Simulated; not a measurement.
Before relaxation, clean slab, lower half held (Ge2Pt, Pnnm (No. 58), (0 1 0) face):

```yaml
crystal:
  lattice:
    - [2.99810, 0.00000, 0.00000]
    - [0.00000, 5.82482, 0.00000]
    - [0.00000, 0.00000, 31.14759]
  atoms:
    - { symbol: Ge, position: [0.00000, 0.16929, 0.27289] }
    - { symbol: Pt, position: [0.50000, 0.50000, 0.29860] }
    - { symbol: Ge, position: [0.00000, 0.83071, 0.32432] }
    - { symbol: Ge, position: [0.50000, 0.33071, 0.37359] }
    - { symbol: Pt, position: [0.00000, 0.00000, 0.39930] }
    - { symbol: Ge, position: [0.50000, 0.66929, 0.42501] }
    - { symbol: Ge, position: [0.00000, 0.16929, 0.47429] }
    - { symbol: Pt, position: [0.50000, 0.50000, 0.50000] }
    - { symbol: Ge, position: [0.00000, 0.83071, 0.52571] }
    - { symbol: Ge, position: [0.50000, 0.33071, 0.57499] }
    - { symbol: Pt, position: [0.00000, 0.00000, 0.60070] }
    - { symbol: Ge, position: [0.50000, 0.66929, 0.62641] }
    - { symbol: Ge, position: [0.00000, 0.16929, 0.67568] }
    - { symbol: Pt, position: [0.50000, 0.50000, 0.70140] }
    - { symbol: Ge, position: [0.00000, 0.83071, 0.72711] }
```

Method: DFT PBE, scalar-relativistic, plane waves, PAW. Settings: cutoff 420 eV, Γ-centred mesh 10×5×1 on the computed 15-atom cell, Gaussian smearing of 0.10 eV; no spin polarisation. The cell repeats along c with a dipole correction in the vacuum.

Atoms 1, 2, 3, 4, 5, 6, 7 (counted from 1) are held. The cell is fixed. Force threshold 0.03 eV/Å.

```csv
step,E − E_final (eV),largest force (eV/Å)
1,0.061,0.504
2,0.005,0.124
3,0.000,0.034
4,0.000,0.017
```

Question: What is the final structure?

Answer:
```
CELL_PARAMETERS angstrom
2.99810 0.00000 0.00000
0.00000 5.82482 0.00000
0.00000 0.00000 31.14759
ATOMIC_POSITIONS crystal
Ge 0.00000 0.16929 0.27289
Pt 0.50000 0.50000 0.29860
Ge 0.00000 0.83071 0.32432
Ge 0.50000 0.33071 0.37359
Pt 0.00000 0.00000 0.39930
Ge 0.50000 0.66929 0.42501
Ge 0.00000 0.16929 0.47429
Pt 0.50000 0.49814 0.49956
Ge 0.00000 0.82976 0.52485
Ge 0.50000 0.32038 0.57371
Pt 0.00000 0.99367 0.60040
Ge 0.50000 0.66391 0.62404
Ge 0.00000 0.16215 0.67594
Pt 0.50000 0.49541 0.69694
Ge 0.00000 0.81077 0.72380
```

Spin–orbit coupling is left out, which can shift energies with elements as heavy as these.

Cost: 1 run of about 12 core-minutes, on Intel Xeon Platinum 8259CL (Skylake/Cascade Lake) (shared hosts).